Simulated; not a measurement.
Wanted: the native input for a run.

```
Task                : relaxation of cell and atoms
Functional          : r2SCAN
Dispersion          : D3(BJ)
Potentials or basis : built-in PAW
Cutoff              : 500 eV (not typed: the program's choice for these potentials)
k mesh              : 10 × 10 × 5
Occupations         : fermi-dirac, width 0.05 eV
Spin                : no spin polarisation
```

Crystal: CuO (Tenorite).

```xyz
4
Lattice="2.3447 -1.7134 0.0000 2.3447 1.7134 0.0000 -0.8606 0.0000 5.0594" Properties=species:S:1:pos:R:3 pbc="T T T"
Cu    0.7420   -0.8457    2.5297
Cu    1.1723    0.8457    0.0000
O     1.6421    0.2841    3.8133
O     2.0724   -0.2841    1.2836
```

The input as run:

input.yaml

```yaml
crystal:
  lattice:
    - [2.34465, -1.7134, 0.0]
    - [2.34465, 1.7134, 0.0]
    - [-0.8605543552, 0.0, 5.0594363927]
  atoms:
    - { symbol: Cu, position: [0.4968, 0.0032, 0.5] }
    - { symbol: Cu, position: [0.0032, 0.4968, 0.0] }
    - { symbol: O, position: [0.4056, 0.5714, 0.7537] }
    - { symbol: O, position: [0.5714, 0.4056, 0.2537] }
hamiltonian:
  xc: r2scan
  pseudopotentials: { kind: paw }
  dispersion: d3bj
kpoints:
  mp_grid: { grid: [10, 10, 5] }
scf:
  occupations: { method: fermi_dirac, width: 0.05 }
output:
  forces: true
  stress: true
  eigenvalues: true
relax:
  f_tol: 0.01
  max_steps: 40
  cell: { stress_tol: 0.05 }
```

Potentials or basis: built-in PAW.

The run is started by

```bash
$ dft run input.yaml --threads 2 --pin off --max-ram 5632MiB --backend cpu --events-out ev --progress --plain --runs-dir out
```

It gave:

The relaxed volume is 10.60 Å³/atom, the relaxed cell is a = 2.878 Å, b = 2.878 Å, c = 5.119 Å, α = 89.98°, β = 89.98°, γ = 89.89° and the space group after relaxing (to 0.05 Å) is P4_2/mmc (No. 131). The energy gained by relaxing is 33.1 meV/atom. The ionic steps are 16, the pressure after relaxing is 0.0 GPa and the band gap on the k mesh is none (metal or under the smearing width).

Caveat: the plane-wave basis is chosen anew once the cell has moved, so the energies of steps on either side of that aren't comparable; the run has no spin polarisation; semilocal functionals often make such compounds metallic where correlation or magnetic order opens a gap, which also shifts bond lengths; pairwise dispersion overbinds metals, which lowers pressure and volume; the PAW data sets come from PBE, with cores solved anew for the run's functional, which leaves a small shift of forces and pressure; the dispersion damping was fitted for another functional or another form of the correction.

It took 6.5 min on 2 threads of Arm Neoverse V1, on a shared host, peak memory 0.54 GiB.
